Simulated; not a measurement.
Runs of the program on Au. Symmetry: P6_3/mmc, No. 194, hexagonal system. The conventional cell has a = 2.900 Å, b = 2.900 Å, c = 4.880 Å, α = 90.00°, β = 90.00°, γ = 120.00°. Around Au (site symmetry -6m2) lie 12 Au at 2.90 to 2.96 Å. This isn't the form of Au at room conditions, which is fcc.

```csv
task,level,cell,cutoff (eV),smearing,target pressure (GPa),gap on the mesh (eV),pressure (GPa),relaxed volume (Å³/atom)
relaxation of cell and atoms,PBEsol,relaxed to 20 GPa,420,fermi-dirac 0.05 eV,20,none,20.0,-
relaxation of cell and atoms,PBEsol,relaxed to 5 GPa,420,fermi-dirac 0.05 eV,5,none,5.0,-
relaxation of cell and atoms,PBEsol,relaxed to 2 GPa,420,fermi-dirac 0.05 eV,2,none,2.0,-
density of states,r2SCAN+D3(BJ),as given,500,tetrahedron,-,none,-4.5,-
relaxation of cell and atoms,LDA,relaxed,420,methfessel-paxton 0.2 eV,-,none,0.0,16.58
relaxation of cell and atoms,PBEsol,relaxed to 30 GPa,420,fermi-dirac 0.05 eV,30,none,30.0,-
relaxation of cell and atoms,PBEsol,relaxed,420,fermi-dirac 0.05 eV,0,none,0.0,(a)
relaxation of cell and atoms,PBEsol,relaxed to 10 GPa,420,fermi-dirac 0.05 eV,10,none,10.0,-
```

Alike in all rows: potentials or basis built-in PAW; no spin polarisation; k mesh 11 × 11 × 6.

**Question.** Estimate the missing entries.

**Answer.** (a) 17.02.

Caveats: the PAW data sets come from PBE, with cores solved anew for the run's functional, which leaves a small shift of forces and pressure; the plane-wave basis is chosen anew once the cell has moved, so the energies of steps on either side of that aren't comparable (some runs); pairwise dispersion overbinds metals, which lowers pressure and volume (some runs); with tetrahedron occupations forces and stress needn't match the slope of the energy (some runs); the dispersion damping was fitted for another functional or another form of the correction (some runs); the volume moved by over 15 % (some runs).

A k mesh can miss the band edges, and the runs leave out spin-orbit coupling on Au.

A gap of «none» marks a metal or a gap under the smearing width.

Runs at the PBE level aren't shown here.

Time and hardware: 8 timed runs behind this (inputs of 2 atoms) needed 5.8 to 9.6 s of wall time each (median 8.8 s), on 2 threads of Arm Neoverse V2. Of these: LDA cell relaxation, 7.5 s; PBEsol cell relaxation (6 runs), 8.2 to 9.6 s each. Launch command: `dft run input.yaml --threads 2 --pin off --max-ram 5632MiB --backend cpu --events-out ev --progress --plain --runs-dir out`. This isn't a like-for-like benchmark. The hosts were shared with other jobs. The program was a development build.
